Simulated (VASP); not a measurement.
# W: an input that fails (molecular dynamics with a thermostat)

W, Im-3m (no. 229), 27 atoms in the cell.

INCAR:
```
GGA = PE
PREC = Normal
ENCUT = 230
EDIFF = 1E-5
NELMIN = 4
NELM = 60
ALGO = Fast
LREAL = Auto
LASPH = T
ISMEAR = -1
SIGMA = 0.069
ISYM = 0
LWAVE = F
LCHARG = F
IBRION = 0
NSW = 60
POTIM = 4.0
TEBEG = 800
TEEND = 800
ISIF = 2
RANDOM_SEED = 588625 0 0
MDALGO = 7
KPAR = 4
NCORE = 2
```

KPOINTS:
```
k-points
0
Monkhorst-Pack
  2 2 2
```

POSCAR:
```
W
1.0
   -4.7470350000      4.7470350000      4.7470350000
    4.7470350000     -4.7470350000      4.7470350000
    4.7470350000      4.7470350000     -4.7470350000
W
27
Direct
    0.0000000000      0.0000000000      0.0000000000
    0.0000000000      0.0000000000      0.3333333333
    0.0000000000      0.0000000000      0.6666666667
    0.0000000000      0.3333333333      0.0000000000
    0.0000000000      0.3333333333      0.3333333333
    0.0000000000      0.3333333333      0.6666666667
    0.0000000000      0.6666666667      0.0000000000
    0.0000000000      0.6666666667      0.3333333333
    0.0000000000      0.6666666667      0.6666666667
    0.3333333333      0.0000000000      0.0000000000
    0.3333333333      0.0000000000      0.3333333333
    0.3333333333      0.0000000000      0.6666666667
    0.3333333333      0.3333333333      0.0000000000
    0.3333333333      0.3333333333      0.3333333333
    0.3333333333      0.3333333333      0.6666666667
    0.3333333333      0.6666666667      0.0000000000
    0.3333333333      0.6666666667      0.3333333333
    0.3333333333      0.6666666667      0.6666666667
    0.6666666667      0.0000000000      0.0000000000
    0.6666666667      0.0000000000      0.3333333333
    0.6666666667      0.0000000000      0.6666666667
    0.6666666667      0.3333333333      0.0000000000
    0.6666666667      0.3333333333      0.3333333333
    0.6666666667      0.3333333333      0.6666666667
    0.6666666667      0.6666666667      0.0000000000
    0.6666666667      0.6666666667      0.3333333333
    0.6666666667      0.6666666667      0.6666666667
```

Commands:
```
cat potpaw_PBE.64/W/POTCAR > POTCAR
mpirun -np 8 vasp_std > vasp.out
```

VASP stops with:
```
invalid value of MDALGO: ---->  I REFUSE TO CONTINUE WITH THIS SICK JOB ... BYE!!! <----
```

Cause: unknown MDALGO.

Time and hardware: the VASP run behind this (27 atoms in its input) lasted 6.4 s of wall time on 8 MPI ranks of AMD EPYC 9R45 (Zen 5). The host was shared with other jobs.
